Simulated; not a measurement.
Crystal: Mn.

```xyz
2
Lattice="2.4836 0.0000 0.0000 -1.2418 2.1509 0.0000 0.0000 0.0000 4.0262" Properties=species:S:1:pos:R:3 pbc="T T T"
Mn    0.0000    1.4339    1.0065
Mn    1.2418    0.7170    3.0196
```

This isn't the form of Mn at room conditions, which is a 58-atom cubic cell.

Base run:

```yaml
Program: an electronic-structure code
Functional: PBE
Potentials_or_basis: built-in PAW
Cutoff: "420 eV (not typed: the program's choice for these potentials)"
k_mesh: 10 × 10 × 6
Occupations: fermi-dirac, width 0.05 eV
Spin: collinear spin, ferromagnetic start
Starting_moments: "[4.0, 4.0] μB"
Fixed_moment: 8 μB
```

Its results: pressure 102.9 GPa; site moments Mn +3.66 μB.

Question: The run is repeated on the same cell with these changes: fixed moment from 8 μB to 4 μB; moments at the start from [4.0, 4.0] to [2.0, 2.0]. What comes out?

Answer: Pressure 26.8 GPa; site moments Mn +1.90 μB.

Caveats: the total moment is fixed, so each spin has its own Fermi level; the thresholds are loose for stress; the pressure on the cell as given is tens of GPa (some runs).

Cost: of two timed runs behind this (PBE single point; inputs of 2 atoms), the shorter took 1.6 s of wall time and the longer 1.9 s, on 2 threads of Arm Neoverse V2. The hosts were shared, so the times are rough. The program was a development build.
